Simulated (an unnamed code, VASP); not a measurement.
# Cross-check of Al31O48 (V_Al) between VASP and the unnamed code

Wanted: the spread between two codes on one cell, functional and k mesh. The cell is taken from a series of runs on this material, whose earlier steps may have relaxed, scaled, displaced or heated it; both programs get it as it stands.

Program: the unnamed code. Level of theory: plane waves, with VASP 6.6.1 beside it; r2SCAN. Results are calculated unless marked as measured.

### 1. The starting structure

The cell holds 79 atoms: 31 Al and 48 O. Its edges and angles: a = 10.280 Å, b = 10.280 Å, c = 10.280 Å, α = 55.3°, β = 55.3°, γ = 55.3°. It derives from Al2O3 (Al2O3 (R-3c)). Nearest the centre at fractional (0.426, 0.426, 0.426): O60 at 2.03 Å, O43 at 2.03 Å, O45 at 2.05 Å, O44 at 2.09 Å, O41 at 2.10 Å, O58 at 2.13 Å, Al1 at 2.51 Å, Al14 at 2.71 Å.

As a file:

```xyz
79
Lattice="4.7739 2.7562 8.6765 -4.7739 2.7562 8.6765 0.0000 -5.5124 8.6765" Properties=species:S:1:pos:R:3 pbc="T T T"
Al    0.0015    0.0154    8.5760
Al    0.0073    0.0064    1.9221
Al    0.0024    0.0034    4.5828
Al    0.0221   -2.7721   12.7730
Al   -0.0110   -2.7606   15.4359
Al    0.0112   -2.7373    6.2655
Al   -0.0092   -2.7756    8.8953
Al   -2.4061    1.3832   12.7707
Al   -2.3811    1.4031   15.4361
Al   -2.3721    1.3736    6.2688
Al   -2.3945    1.4144    8.9018
Al   -2.3715   -1.3622   17.1079
Al   -2.3763   -1.3687   19.7502
Al   -2.3154   -1.3070   10.5884
Al   -2.3814   -1.3668   13.2799
Al    2.3944    1.4002   12.7657
Al    2.4117    1.3781   15.4342
Al    2.3808    1.3847    6.2671
Al    2.4285    1.3801    8.9037
Al    2.3824   -1.3673   17.1066
Al    2.3908   -1.3715   19.7517
Al    2.3142   -1.3444   10.5955
Al    2.3943   -1.3748   13.2731
Al    0.0109    2.7507   17.1097
Al    0.0091    2.7544   19.7529
Al    0.0277    2.6793   10.5879
Al    0.0098    2.7638   13.2790
Al    0.0080    0.0071   21.4769
Al    0.0074    0.0062   24.1155
Al    0.0084    0.0065   14.9350
Al    0.0072    0.0098   17.6105
O     0.9355   -1.3681    5.4171
O     1.6609    0.1191    7.5990
O    -1.6508   -0.1124    5.4169
O     0.7315    1.4951    5.4184
O    -0.7187   -1.4831    7.5932
O    -0.9240    1.3817    7.5908
O     0.9339   -4.1364    9.7492
O     1.6628   -2.6430   11.9257
O    -1.6547   -2.8584    9.7554
O     0.7707   -1.3313    9.6567
O    -0.7299   -4.2548   11.9301
O    -1.0245   -1.5303   11.9497
O    -1.5319    0.0243    9.6622
O    -0.8091    1.6731   11.9465
O    -4.0467    1.2769    9.7517
O    -1.6444    2.8858    9.7559
O    -3.1120   -0.1047   11.9284
O    -3.3159    2.7740   11.9281
O    -1.4643   -2.7551   14.1250
O    -0.7208   -1.2544   16.2643
O    -4.0384   -1.4849   14.1028
O    -1.6384    0.1321   14.0781
O    -3.1146   -2.8571   16.2694
O    -3.2928   -0.0107   16.2322
O     3.3259   -0.0031    9.7561
O     4.0584    1.4960   11.9284
O     0.7881    1.3503    9.6451
O     3.1338    2.8844    9.7499
O     1.8357   -0.1286   11.9462
O     1.4684    2.7647   11.9254
O     3.3218   -2.7525   14.1019
O     4.0468   -1.2634   16.2667
O     0.7243   -1.4846   14.0803
O     3.1328    0.1130   14.1219
O     1.6714   -2.8421   16.2291
O     1.4641    0.0067   16.2630
O     0.9355    1.3722   14.0789
O     1.6416    2.8728   16.2335
O    -1.6514    2.6623   14.1253
O     0.7390    4.2572   14.1010
O    -0.7212    1.2677   16.2645
O    -0.9141    4.1407   16.2687
O     0.9330   -1.3749   18.4365
O     1.6579    0.1171   20.5960
O    -1.6539   -0.0982   18.4371
O     0.7497    1.5004   18.4354
O    -0.7239   -1.4720   20.5998
O    -0.9021    1.3712   20.6007
```

### 2. The unnamed code: single point, r2SCAN

The unnamed code runs on its default PAW (the set named soft_2) files.

With cell and atoms fixed, the geometry can't cause a difference; cores, projectors, grids and the points listed under the comparison can.

Input file input.yaml:

```yaml
crystal:
  checkpoint: "../q0_M1.relax.run"
  host: checkpoint
basis:
  ecutwfc: 500
  xc_grid: 2
hamiltonian:
  xc: r2scan
kpoints:
  mp_grid: { grid: [1, 1, 1], shift: [0.25, 0.25, 0.25] }
magnetization:
  spin_polarized: true
  initial_magnetization: 1
  spin_locking: { lock_magnetization: hard }
scf:
  occupations: { method: fermi_dirac, width: 0.01 }
  max_iter: 60
output:
  forces: true
  eigenvalues: true
  charged_corrections:
    epsilon: [3.3, 3.3, 3.26]
    static_epsilon: [9.72, 9.72, 11.81]
    defect_position: [0.426048, 0.426048, 0.426048]
  eigenstates: { localisation: true }
  populations: true
  efg: {}
checkpoint:
  write: "../q0_M1.r2scan.run"
  compress: false
  write_wavefunctions: false
  write_every: 100000
```

Command:

```
> dft run input.yaml --threads 8 --pin off --max-ram 22609MiB --backend cpu --events-out ev --progress --plain --runs-dir out
```

Numbers of over 12 decimals in the logs are rounded to 6 here.

Log:

```text
Warning: This run holds its total moment fixed (magnetization.spin_locking.lock_magnetization: hard) and mixes its density by anderson or broyden (scf.mixing.algorithm, typed or taken by auto). Slabs with a fixed moment have converged under broyden above another state at the same moment, at the default mixing steps and at smaller ones, and under scf.lower_state_search: standard, light or off a state that such a mixer [...]
crystal.checkpoint: the structure is that of <dir>, a `relax` run, at its step 9: its result, under pbesol at a charge of 0 e; 79 atoms read, 5 with a starting moment; this deck's functional is r2scan; this run starts in the magnetic order that was found there; no density is read with it (checkpoint.read); crystal.structure_sha256 for this input is
Engine: dft, aarch64-unknown-linux-gnu
Pseudopotentials: kind: paw
Pseudopotential: Al, paw, valence charge 3, recommended cutoff 500 eV (meta_gga), Al.paw
Pseudopotential: O, paw, valence charge 6, recommended cutoff 500 eV (meta_gga), O.paw
Functional definition: r2SCAN
  parameter k0 = 0.174
  parameter k1 = 0.065
  parameter a1 = 4.9479
  exchange = r2scan_x(k0 = k0, k1 = k1, a1 = a1)
  correlation = r2scan_c
Crystal: 79 atoms, lattice volume = 684.980 Å³
Basis set: ecut = 500 eV, 17407 PW (Γ), exchange–correlation on 150×150×150 points (8 copies of the dense FFT grid, shifted against one another)
Bands: 270, of which v1, the nominal top of the filled ones, is band 191 counted from 1 (190 counted from 0)
Symmetry: 1 space group operations
Space group: P1 (ITA 1), of the structure as read, at distance tolerance 8.8e-5 Å
Magnetic group: BNS 1.1 (UNI 1), of the structure as read, at distance tolerance 8.8e-5 Å
k-points: 1
Non-local potential: Al, projectors of the file, l = 0: 2, l = 1: 2, l = 2: 1
Non-local potential: O, projectors of the file, l = 0: 2, l = 1: 2, l = 2: 1
PAW form: soft (Blöchl's): semilocal exchange-correlation on the pseudo side does not see the compensation charge
PAW frozen core: Al, regenerated for the run's functional (the file was generated under x = pbe(κ = 0.804, μ = 0.219515), c = pbe(β = 0.066725))
PAW frozen core: O, regenerated for the run's functional (the file was generated under x = pbe(κ = 0.804, μ = 0.219515), c = pbe(β = 0.066725))
PAW one-centre angular grid: Al, 302 points (default); XC on 160 Gauss nodes
PAW one-centre angular grid: O, 302 points (default); XC on 160 Gauss nodes
Initial density: superposition of atomic densities (chi_scale 0.1, normalization cell, long waves kept (reshape's long-wave potential 0.15 eV rms))
Starting moments: Σ|m| = 1.56716 μB on 5 of 79 sites
Initial wavefunctions: pseudopotential atomic-orbital guess
Functional: x = r2scan, c = r2scan; τ floored in thin density (d = 2e-4 eV/Å³)
SCF iter   1: F=—  HF=-44186.828769 eV  |F-HF|=—  |Δ(HF+E_count)|=         —  Δρ=6.60e-2 (↑6.46e-2 ↓6.60e-2)  dr2=1.10e2  dr2_τ=3.60e0  dr2_m=9.65e-1  M=1.000 μB ∫|m|=2.436 μB  β_m=0.30  ethr=3.10e-3  ⟨swp⟩=6.0  Hψ=2322  notcnv=0  defer=116
preconditioner: auto → Resta (q_TF=auto, 2.474 Å⁻¹)  ε∞=3.0  [insulator: Δε(μ)=0.400 eV  Ē_g=19.587 eV  σ=0.010 eV  W_gap=1.00  n_scr=174 (ndim 8)  ℏωp=27.7 eV  f_vac=0.000  D(μ)=0.00/eV (n_scr^D=0)  ε∞_Penn≈3.0]
spin=Collinear: Resta preconditioning applied to the charge; magnetization (m = ρ↑ − ρ↓) channel mixes plain (no charge-response kernel on spin).
SCF iter   2: F=—  HF=-44172.322850 eV  |F-HF|=—  |Δ(HF+E_count)|=    1.45e1  Δρ=4.23e-2 (↑3.82e-2 ↓4.23e-2)  dr2=4.43e1  dr2_τ=7.84e-1  dr2_m=1.05e0  M=1.000 μB ∫|m|=2.179 μB  β_m=0.30  ethr=3.10e-3  ⟨swp⟩=3.0  Hψ=1019  notcnv=0  defer=147  κ⁻¹=1.0e0(r=1)
SCF iter   3: F=—  HF=-44172.692538 eV  |F-HF|=—  |Δ(HF+E_count)|=   3.70e-1  Δρ=3.11e-2 (↑2.69e-2 ↓3.11e-2)  dr2=2.02e1  dr2_τ=5.81e-1  dr2_m=7.21e-1  M=1.000 μB ∫|m|=2.565 μB  β_m=0.30  ethr=3.10e-3  ⟨swp⟩=4.0  Hψ=1021  notcnv=0  defer=147  κ⁻¹=2.9e-1(r=2)
SCF iter   4: F=—  HF=-44171.652652 eV  |F-HF|=—  |Δ(HF+E_count)|=    1.04e0  Δρ=2.22e-2 (↑1.86e-2 ↓2.22e-2)  dr2=7.76e0  dr2_τ=1.31e-1  dr2_m=4.47e-1  M=1.000 μB ∫|m|=2.812 μB  β_m=0.30  ethr=3.10e-3  ⟨swp⟩=3.0  Hψ=1153  notcnv=0  defer=148  κ⁻¹=4.1e-3(r=3)
SCF iter   5: F=—  HF=-44172.217208 eV  |F-HF|=—  |Δ(HF+E_count)|=   5.65e-1  Δρ=3.10e-2 (↑2.11e-2 ↓3.10e-2)  dr2=1.76e1  dr2_τ=4.80e-1  dr2_m=1.51e0  M=1.000 μB ∫|m|=2.757 μB  β_m=0.30  ethr=2.04e-3  ⟨swp⟩=3.5  Hψ=708  notcnv=0  defer=148  κ⁻¹=1.6e-3(r=4)
[...]
atom  75  O  V_zz =    -5.231346   η = 0.7040   by run symmetry: allowed
            electrostatic potential = -624.682472 V   contact ρ = 2150.163073 e/Å³   contact ρ_s (e/Å³): all electrons +0.240438, valence +0.492746
  atom  76  O  V_zz =    -3.717907   η = 0.5163   by run symmetry: allowed
            electrostatic potential = -625.131689 V   contact ρ = 2149.222276 e/Å³   contact ρ_s (e/Å³): all electrons -0.015782, valence -0.031657
  atom  77  O  V_zz =    -3.860436   η = 0.5509   by run symmetry: allowed
            electrostatic potential = -625.161259 V   contact ρ = 2149.167841 e/Å³   contact ρ_s (e/Å³): all electrons +0.001043, valence +0.008710
  atom  78  O  V_zz =    -5.168720   η = 0.6289   by run symmetry: allowed
            electrostatic potential = -624.707138 V   contact ρ = 2150.101368 e/Å³   contact ρ_s (e/Å³): all electrons -0.226010, valence -0.435579
  atom  79  O  V_zz =    -4.876786   η = 0.4736   by run symmetry: allowed
            electrostatic potential = -624.819368 V   contact ρ = 2149.949255 e/Å³   contact ρ_s (e/Å³): all electrons +0.169307, valence +0.333711
--- Band table (eV) ---
  k-point 0 ↑: bands = [... 187 lower, 6.7927, 6.8725, 6.9564, 7.2645, 7.5506, 14.3882, 15.8840, 16.9830, ... 75 higher]
  k-point 0 ↓: bands = [... 187 lower, 6.9396, 7.1384, 7.3665, 7.4680, 7.6799, 14.4023, 15.8992, 16.9926, ... 75 higher]
--- Löwdin populations: 79 sites ---
  site symbol       q [e]    m [muB]
     0     Al      1.6474    -0.0058
     1     Al      1.6476    -0.0005
     2     Al      1.6445    -0.0005
     3      O      6.8373    -0.0005
     4      O      6.8265     0.0225
     5      O      6.8370     0.0019
     6      O      6.8366     0.0020
     7      O      6.8316    -0.0009
     8      O      6.8329     0.0077
     9     Al      1.6406    -0.0135
    10     Al      1.6439    -0.0018
    11     Al      1.6481    -0.0013
    12     Al      1.6484    -0.0084
    13      O      6.8365     0.0021
    14      O      6.8369     0.0032
    15      O      6.8269     0.0206
    16      O      6.7338     0.2860
    17      O      6.8310     0.0093
    18      O      6.6014     0.5463
    19     Al      1.6398     0.0123
    20     Al      1.6443    -0.0008
    21     Al      1.6484    -0.0002
    22     Al      1.6478     0.0052
    23      O      6.7760    -0.1750
[...]
71     Al      1.6442    -0.0005
    72     Al      1.6470    -0.0004
    73      O      6.8286     0.0208
    74      O      6.7765     0.1431
    75      O      6.8310    -0.0091
    76      O      6.8340     0.0042
    77      O      6.7797    -0.1201
    78      O      6.7897     0.0938
  spilling = 0.008089 (of n_electrons = 381.000000)
```

Wall time 77 s (8 threads of Arm Neoverse V2, shared host); peak memory 3 GiB.

Reading the cycles: dr2 is the Hartree energy of the density residual (eV), the measure of convergence; HF is the Harris–Foulkes estimate of the energy, which meets the free energy F at convergence.

### 3. VASP: single point, r2SCAN

The same cell, functional, mesh and smearing now go to VASP, with its own data sets.

Lines of VASP's logs that name or quote its potential files are left out.

Input file INCAR:

```
SYSTEM = Al31O48
PREC = Accurate
ENCUT = 580
EDIFF = 1E-06
NELM = 200
ISMEAR = -1
SIGMA = 0.01
LREAL = Auto
ALGO = Normal
METAGGA = R2SCAN
LASPH = .TRUE.
NBANDS = 248
ISPIN = 2
MAGMOM = -0 -0 -0 -0 -0 0 -0 0 -0 0 0 -0 0 -0 -0 -0 -0 -0 -0 -0 -0 -0 -0 0 -0 0 0 0 -0 0 -0 -0 0.02 0 0 -0 0.01 0 0 0.02 0.23 0.01 0.44 -0.14 -0.44 0 -0.02 -0 -0.01 0.01 0 0 -0.01 0 0.03 0.01 0.01 0.15 0 0.39 0 -0 0 0.02 0.02 0.04 0 0.01 -0.02 -0.01 0 0 -0 0.02 0.13 -0.01 0 -0.11 0.08
LORBIT = 11
LWAVE = .FALSE.
LCHARG = .FALSE.
ISIF = 2
ISYM = 0
NUPDOWN = 1
GGA_COMPAT = .FALSE.
LMIXTAU = .TRUE.
NCORE = 2
```

Input file POSCAR:

```
Al31O48
1.0
    4.7738674274      2.7561936443      8.6765380597
   -4.7738674274      2.7561936443      8.6765380597
    0.0000000000     -5.5123872885      8.6765380597
Al O
31 48
Direct
    0.3305566192      0.3302462791      0.3276061747
    0.0749948188      0.0734676933      0.0730674434
    0.1765201224      0.1760177315      0.1756440271
    0.3254004546      0.3207627583      0.8259649967
    0.4249247584      0.4272383714      0.9268777861
    0.0763495278      0.0740088633      0.5717566614
    0.1729320235      0.1748601956      0.6774181796
    0.3222528734      0.8262719314      0.3233413676
    0.4284785665      0.9272485794      0.4233292051
    0.0754503521      0.5723432849      0.0747087586
    0.1767218344      0.6783132708      0.1709290801
    0.3264966014      0.8232550748      0.8219883146
    0.4271115109      0.9248769235      0.9242905144
    0.0852434644      0.5702552467      0.5648540283
    0.1781089324      0.6769588347      0.6754836824
    0.8258800407      0.3243168560      0.3210908806
    0.9288756184      0.4236854726      0.4262870533
    0.5738576986      0.0751380373      0.0733032629
    0.6798729918      0.1711619590      0.1751454070
    0.8240422914      0.3249986979      0.8225555146
    0.9262902593      0.4254761359      0.9246777469
    0.5681417927      0.0833785077      0.5696512863
    0.6775612216      0.1760199699      0.6761886561
    0.8247877589      0.8225092127      0.3246535870
    0.9263773660      0.9244660242      0.4257415949
    0.5716759951      0.5658818540      0.0827335504
    0.6783033382      0.6762465573      0.1758935408
    0.8263672253      0.8246861519      0.8242339928
    0.9276107365      0.9260685682      0.9257087807
    0.5750491532      0.5732816150      0.5729817996
    0.6779076965      0.6763896589      0.6753721905
    0.2233670127      0.0273951145      0.3735729082
    0.4731008747      0.1251823474      0.2775318261
    0.0284077789      0.3742133685      0.2216939564
    0.3751846190      0.2219648450      0.0273446638
    0.1267549940      0.2773060263      0.4710802973
    0.2783916082      0.4719520509      0.1245187260
    0.2222298298      0.0266001970      0.8747965718
    0.4724986376      0.1241776588      0.7778061538
    0.0286278036      0.3752394226      0.7204695265
    0.3712084977      0.2097668329      0.5319961448
    0.1245926868      0.2774904048      0.9729028241
    0.2592454593      0.4738450262      0.6441536450
    0.2122220342      0.5331174402      0.3682602309
    0.4753896337      0.6448727367      0.2566156678
    0.0280169582      0.8756935743      0.2202055519
    0.3770684576      0.7215361558      0.0257976306
    0.1259974736      0.7778693909      0.4709236764
    0.2786978151      0.9732880364      0.1227681296
    0.2226786223      0.5294155018      0.8758560359
    0.4734830549      0.6244805332      0.7765482404
    0.0290399325      0.8749756037      0.7213787773
    0.3772375142      0.7204331103      0.5248718524
    0.1260496222      0.7784807712      0.9705748286
    0.2780829181      0.9678339717      0.6248998581
    0.7229692024      0.0262729013      0.3751828049
    0.9737936183      0.1236574954      0.2773381800
    0.5347363702      0.3696588615      0.2072403425
    0.8772089284      0.2207622599      0.0257343354
    0.6434339620      0.2589099359      0.4744958717
    0.7791214269      0.4715406027      0.1237796039
    0.7232418828      0.0274019290      0.8746442661
    0.9723815077      0.1246800406      0.7777252451
    0.5270197089      0.3753061123      0.7204803625
    0.8774830855      0.2212486744      0.5288690158
    0.6266789607      0.2765696171      0.9672074586
    0.7785359625      0.4718454260      0.6239794283
    0.7218304372      0.5258779550      0.3749270442
    0.9693106172      0.6254327415      0.2762163519
    0.5306887912      0.8766086423      0.2206899073
    0.8765572514      0.7217623267      0.0268674095
    0.6259657068      0.7770358091      0.4715359646
    0.7796551681      0.9711325105      0.1242339833
    0.7228663875      0.5274340232      0.8745655498
    0.9719733775      0.6246970524      0.7770859761
    0.5291488577      0.8755958597      0.7201882641
    0.8774917897      0.7204563525      0.5267945142
    0.6265594264      0.7782070229      0.9694242685
    0.7798640153      0.9688316419      0.6256032647
```

Input file KPOINTS:

```
Points of the shifted mesh
1
Reciprocal
 0.2500000000  0.2500000000  0.2500000000 1
```

PAW data sets: Al and O (PBE family, release 64).

Command:

```
> mpirun -np 8 vasp_std
```

Log:

```text
[banner, memory and clock lines left out]
running    8 mpi-ranks, on    1 nodes
[...]
|                                                                             |
|               ----> ADVICE to this user running VASP <----                  |
|                                                                             |
|     You enforced a specific xc type in the INCAR file but a different       |
|     [... a line on the potential file left out ...]
|     I HOPE YOU KNOW WHAT YOU ARE DOING!                                     |
|                                                                             |

 LDA part: xc-table for (None), standard interpolation
 POSCAR, INCAR and KPOINTS ok, starting setup
[...]
entering main loop
       N       E                     dE             d eps       ncg     rms          rms(c)
DAV:   1     0.203967324319E+04    0.20397E+04   -0.22227E+05   992   0.165E+03
DAV:   2    -0.759891391919E+03   -0.27996E+04   -0.27364E+04  1184   0.347E+02
DAV:   3    -0.916852843876E+03   -0.15696E+03   -0.15593E+03  1200   0.849E+01
DAV:   4    -0.918721482270E+03   -0.18686E+01   -0.18640E+01  1168   0.101E+01
[...]
DAV:  27    -0.750201863690E+03   -0.20344E-04   -0.17499E-05  1056   0.115E-02    0.130E-02
DAV:  28    -0.750201861866E+03    0.18244E-05   -0.12197E-05   872   0.651E-03    0.170E-02
DAV:  29    -0.750201862324E+03   -0.45755E-06   -0.24235E-06   776   0.434E-03
   1 F= -.75020186E+03 E0= -.75020149E+03  d E =-.746035E-03  mag=     1.0000
```

From OUTCAR (step 3):

```text
  FREE ENERGIE OF THE ION-ELECTRON SYSTEM (eV)
  ---------------------------------------------------
  free  energy   TOTEN  =      -750.2018623236 eV

  energy  without entropy=     -750.2011162891  energy(sigma->0) =     -750.20148931

 magnetization (x)
# of ion       s       p       d       tot
------------------------------------------
    1       -0.001  -0.001   0.000  -0.002
    2       -0.000  -0.000   0.000  -0.000
    3       -0.000  -0.000   0.000  -0.000
    4       -0.002  -0.003   0.000  -0.005
    5       -0.000  -0.000   0.000  -0.001
    6       -0.000   0.000   0.000   0.000
    7       -0.001  -0.002   0.000  -0.003
    8        0.002   0.003   0.000   0.005
    9       -0.000  -0.000   0.000  -0.000
   10       -0.000   0.000   0.000   0.000
   11        0.001   0.001   0.000   0.002
   12       -0.000  -0.000   0.000  -0.000
   13        0.000   0.001   0.000   0.001
[...]
--------------------------------------------------
tot          0.009   0.857   0.000   0.866
```

The run ends at a pressure of -1.48 GPa, with forces up to 0.42 eV/Å.

### 4. Comparison

Known differences besides the potentials themselves: VASP starts from the moments at which the unnamed code ended; VASP keeps PBE cores, the unnamed code makes them for the functional; the cutoff is 500 eV in the unnamed code and 580 eV in VASP (PREC = Accurate, projectors in real space); site moments are counted in spheres of each program's own size. Total energies have different zeros and are not compared.

Both answers:

| quantity | unnamed code | VASP | difference |
| --- | --- | --- | --- |
| total moment, fixed by the input (μB) | 1.00 | 1.00 | 0.00 |
| moment on O43 (μB) | 0.44 | 0.44 | 0.00 |
| moment on O45 (μB) | -0.44 | -0.44 | 0.00 |
| moment on O60 (μB) | 0.39 | 0.39 | 0.00 |
| moment on O41 (μB) | 0.23 | 0.23 | 0.00 |
| moment on O58 (μB) | 0.15 | 0.15 | 0.00 |
| moment on O44 (μB) | -0.14 | -0.14 | 0.00 |
| moment on O75 (μB) | 0.13 | 0.12 | 0.00 |
| moment on O78 (μB) | -0.10 | -0.10 | 0.00 |

Forces on 10 of the 79 atoms, those with the largest forces and the largest differences (eV/Å; atoms numbered as in POSCAR):

```csv
atom,"unnamed code x, y, z","VASP x, y, z"
Al4,"0.209, -0.258, 0.188","0.219, -0.264, 0.210"
Al7,"-0.003, -0.033, -0.061","-0.013, -0.048, -0.086"
Al8,"-0.358, -0.032, 0.176","-0.366, -0.034, 0.199"
Al11,"0.024, -0.097, -0.026","0.017, -0.083, -0.047"
Al14,"-0.166, 0.096, -0.328","-0.176, 0.083, -0.307"
Al15,"-0.232, 0.017, 0.204","-0.246, 0.018, 0.192"
Al16,"0.120, 0.211, 0.117","0.121, 0.220, 0.140"
Al22,"0.075, -0.109, -0.165","0.093, -0.112, -0.145"
Al26,"0.188, 0.092, -0.353","0.184, 0.105, -0.335"
Al27,"0.167, 0.190, 0.226","0.174, 0.202, 0.213"
```

The forces differ by 10 meV/Å r.m.s., which is 12.1 % of the r.m.s. force of 0.083 eV/Å (both taken over all components).

### 5. Results

| Quantity | Value |
| --- | --- |
| r.m.s. force difference (single point, r2SCAN) | 10 meV/Å |

What this shows: The r.m.s. force difference is 10 meV/Å (single point, r2SCAN), within the 12 meV/Å picked in this series as the mark of a large difference. Such differences can come from data sets, numerical settings and the points named under the comparisons, not from the functional's error against experiment.

[Lines on the potential files, build, host, timing and source positions are cut from VASP's logs without a mark.]

[Logs are printed without paths, hosts, clocks, repeated set-up lines and the standing remarks that a program may print on its own settings, such as how far it seeks lower states.]

[Hosts, paths, dates, database ids (printed as entryN), source tags and the programs' standing remarks are cut or masked in the printed files.]

[VASP runs that did not converge can be left out without a line of their own.]
